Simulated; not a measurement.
**InRh**

```xyz
2
Lattice="3.1960 0.0000 0.0000 0.0000 3.1960 0.0000 0.0000 0.0000 3.1960" Properties=species:S:1:pos:R:3 pbc="T T T"
In    1.5980    1.5980    1.5980
Rh    0.0000    0.0000    0.0000
```

Atom numbers follow the list: In1, Rh2.

The geometry is COD entry 1539275, unchecked; take it as a test cell.

No spin–orbit coupling, which matters for the heavy atoms here.

Methods: DFT, PBE, all-electron LAPW, scalar-relativistic; DFT, PBE, PAW with the program's default frozen-core files, scalar-relativistic.

For LAPW: a Γ-centred 10×10×10 k mesh, Fermi–Dirac smearing of 0.03 eV, basis error target 1 meV/atom, no spin polarisation. PAW takes a cutoff of 420 eV at this cell. The runs share mesh, smearing and spin set-up. Values come from LAPW unless marked.

```yaml
Band_gap: "none: bands cross the Fermi level, a metal"
Löwdin_charges_with_0.06_e_of_the_cell_spilling_out_of_the_atomic_basis_so_their_sizes_and_signs_hang_on_that_basis: In1 -0.04, Rh2 0.11 e
Volume_per_atom: 16.32 Å³
```

Task: Bader charges (from the PAW run): what does the calculation give?

Result: In1 +0.65, Rh2 -0.65 e.

Task: Give the computed value. Density of states at the Fermi level (0.2 eV bin).

Result: 1.13 states/eV per cell.

Task: Give the computed value. Pressure at this cell.

Result: 6.40 GPa.

Of two timed runs behind this (inputs of 2 atoms), the shorter took 29 s of wall time and the longer 41 s, on one thread (processor not recorded). The program was a development build.
